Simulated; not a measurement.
P2W: the effect of target pressure

The system is P2W.

```
CELL_PARAMETERS angstrom
1.58245 -5.57995 0.00000
1.58245 5.57995 0.00000
0.00000 0.00000 4.97320
ATOMIC_POSITIONS crystal
W 0.09314 0.90686 0.50000
W 0.90686 0.09314 0.00000
P 0.29800 0.70200 0.30030
P 0.70200 0.29800 0.80030
P 0.42990 0.57010 0.61670
P 0.57010 0.42990 0.11670
```

Alike in all runs:

* Program: an electronic-structure code
* Task: relaxation of cell and atoms
* Functional: PBEsol
* Potentials or basis: built-in PAW
* Cutoff: 420 eV (not typed: the program's choice for these potentials)
* k mesh: 9 × 9 × 6
* Occupations: fermi-dirac, width 0.05 eV
* Spin: no spin polarisation

Each run relaxes the cell or the atoms first.

**Question.** One run gave: relaxed volume 13.31 Å³/atom. Which target pressure did it use?
A. 5 GPa
B. 30 GPa
C. 0 GPa
D. 2 GPa
E. 20 GPa

**Answer.** E.

```tsv
target pressure	relaxed volume (Å³/atom)
0 GPa	14.48
2 GPa	14.34
5 GPa	14.14
10 GPa	13.84
20 GPa	13.31
30 GPa	12.86
```

Caveats: the plane-wave basis is chosen anew once the cell has moved, so the energies of steps on either side of that aren't comparable; the PAW data sets come from PBE, with cores solved anew for the run's functional, which leaves a small shift of forces and pressure.

Run times: 6 timed runs behind this (PBEsol cell relaxation; inputs of 6 atoms) took 69 to 97 s of wall time each (median 77 s), on 2 threads of Arm Neoverse V2. Launch command: `dft run input.yaml --threads 2 --pin off --max-ram 5632MiB --backend cpu --events-out ev --progress --plain --runs-dir out`. The hosts were shared, and the program was a development build.
